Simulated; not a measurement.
The system is ZrRu.

```xyz
2
Lattice="3.2530 0.0000 0.0000 0.0000 3.2530 0.0000 0.0000 0.0000 3.2530" Properties=species:S:1:pos:R:3 pbc="T T T"
Ru    0.0000    0.0000    0.0000
Zr    1.6265    1.6265    1.6265
```

```yaml
Program: an electronic-structure code
Task: single point
Functional: PBE
Potentials_or_basis: all-electron LAPW, scalar-relativistic
Cutoff: 232 eV (chosen from the basis error)
Basis_error_allowed: 0.001 eV/atom
k_mesh: 8 × 8 × 8
Occupations: fermi-dirac, width 0.05 eV
Spin: no spin polarisation
```

On this cell: pressure 2.5 GPa; largest force zero by symmetry; band gap on the k mesh none (metal or under the smearing width).

The same run follows on a disturbed copy (atoms moved at random, drawn with an rms of 0.05 Å):

```
Ru Zr
1.0
     3.25300    0.00000    0.00000
     0.00000    3.25300    0.00000
     0.00000    0.00000    3.25300
Ru Zr
1 1
Cartesian
  -0.0192 0.0213 -0.0437
  1.6177 1.6474 1.6453
```

Problem. What does the disturbed cell give?

Solution. The energy (extrapolated to zero smearing) moves by +6.6 meV/atom; pressure 2.8 GPa; largest force 0.414 eV/Å; band gap on the k mesh none (metal or under the smearing width).

Forces on the atoms (eV/Å):
```
Ru   0.068 -0.002  0.409
Zr  -0.068  0.002 -0.409
```

The runs don't all hold the same shells in valence.

Of two timed runs behind this (PBE single point; inputs of 2 atoms), the shorter took 17 s of wall time and the longer 2.8 min, on one thread of Intel Xeon Platinum 8259CL (Skylake/Cascade Lake). Launch command: `dft run input.yaml --threads 1 --pin off --max-ram 3072MiB --backend cpu --events-out ev --progress --plain --runs-dir out`. The hosts were shared, so the times are rough. The program was a development build.
